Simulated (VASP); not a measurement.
SnAu: core levels with PBEsol

The system is SnAu.

```xyz
16
Lattice="-2.1570 3.7360 5.5120 4.3140 0.0000 5.5120 4.3140 7.4721 0.0000" Properties=species:S:1:pos:R:3 pbc="T T T"
Au    0.0000    0.0000    0.0000
Au    2.1570    3.7360    0.0000
Au    2.1570    3.7360    5.5120
Au    4.3140    7.4721    5.5120
Au    4.3140    7.4721    2.7560
Au    2.1570    3.7360    2.7560
Au    2.1570    3.7360    8.2680
Au    4.3140    7.4721    8.2680
Sn    4.3140    2.4907    6.8900
Sn    6.4710    6.2267    6.8900
Sn    2.1570    6.2267    6.8900
Sn    4.3140    9.9628    6.8900
Sn    2.1570    1.2453    4.1340
Sn    4.3140    4.9814    4.1340
Sn    0.0000    4.9814    4.1340
Sn    2.1570    8.7174    4.1340
```

```
Program                : VASP 6.6.1
Task                   : core levels
Functional             : PBEsol
Potentials or basis    : VASP PAW PBE potentials, release 64 (Au, Sn)
Cutoff                 : 500 eV
k mesh                 : 5 × 5 × 4
Occupations            : methfessel-paxton, width 0.1 eV
Spin                   : no spin polarisation
Further INCAR settings : ALGO = Fast; EDIFF = 1e-06; NELECT = 121.0
```

```yaml
Largest_force: 0.571 eV/Å
Band_gap_on_the_k_mesh: none (metal or under the smearing width)
```

Forces on the atoms (eV/Å):
```
Au   0.000  0.000  0.000
Au   0.000  0.000  0.000
Au  -0.020 -0.007 -0.071
Au   0.020  0.007  0.071
Au  -0.014 -0.002  0.188
Au   0.001  0.009 -0.019
Au   0.014  0.002 -0.188
Au  -0.001 -0.009  0.019
Sn  -0.015  0.489  0.294
Sn  -0.438 -0.230  0.276
Sn   0.027 -0.011 -0.002
Sn   0.415 -0.241  0.276
Sn  -0.415  0.241 -0.276
Sn  -0.027  0.011  0.002
Sn   0.438  0.230 -0.276
Sn   0.015 -0.489 -0.294
```

Levels at points of the mesh, in eV from the Fermi level:
```tsv
k point	band 58	band 59	band 60	band 61	band 62	band 63
(0.00, 0.00, 0.00)	-0.60	-0.49	0.36	0.38	0.73	0.77
(0.00, 0.00, 0.50)	-1.62	-1.58	-1.26	-0.67	-0.58	1.71
```

Core levels (eV, on the scale of the bands):
| atom | levels |
| --- | --- |
| 1 Au | 1s -80776.9, 2s -14273.6, 2p -12339.7, 3s -3390.3, 3p -2829.5, 3d -2232.2, 4s -748.3, 4p -563.2, 4d -341.7, 4f -96.0, 5s -108.6, 5p -57.8 |
| 2 Au | 1s -80740.2, 2s -14236.5, 2p -12302.7, 3s -3353.8, 3p -2793.2, 3d -2195.5, 4s -721.3, 4p -537.5, 4d -317.2, 4f -72.6, 5s -99.6, 5p -50.8 |
| 3 Au | 1s -80740.2, 2s -14236.5, 2p -12302.7, 3s -3353.8, 3p -2793.2, 3d -2195.5, 4s -721.3, 4p -537.5, 4d -317.2, 4f -72.6, 5s -99.5, 5p -50.8 |
| 4 Au | 1s -80740.2, 2s -14236.5, 2p -12302.7, 3s -3353.8, 3p -2793.2, 3d -2195.5, 4s -721.3, 4p -537.5, 4d -317.2, 4f -72.6, 5s -99.5, 5p -50.8 |
| 5 Au | 1s -80740.2, 2s -14236.5, 2p -12302.7, 3s -3353.8, 3p -2793.2, 3d -2195.5, 4s -721.3, 4p -537.6, 4d -317.2, 4f -72.6, 5s -99.6, 5p -50.9 |
| 6 Au | 1s -80740.2, 2s -14236.5, 2p -12302.7, 3s -3353.8, 3p -2793.2, 3d -2195.5, 4s -721.3, 4p -537.5, 4d -317.2, 4f -72.6, 5s -99.5, 5p -50.8 |

Wall time 18 min on 4 MPI ranks on Intel(R) Xeon(R) Platinum 8375C CPU @ 2.90GHz (Ice Lake), on a shared host, peak memory 1.1 GiB a rank.

Caveat: the cell is charged against a uniform background, so pressure and absolute levels hang on convention; the PAW data sets were made with another functional, which shifts forces and pressure a little. Spin-orbit coupling is left out, which matters for the levels of Au.
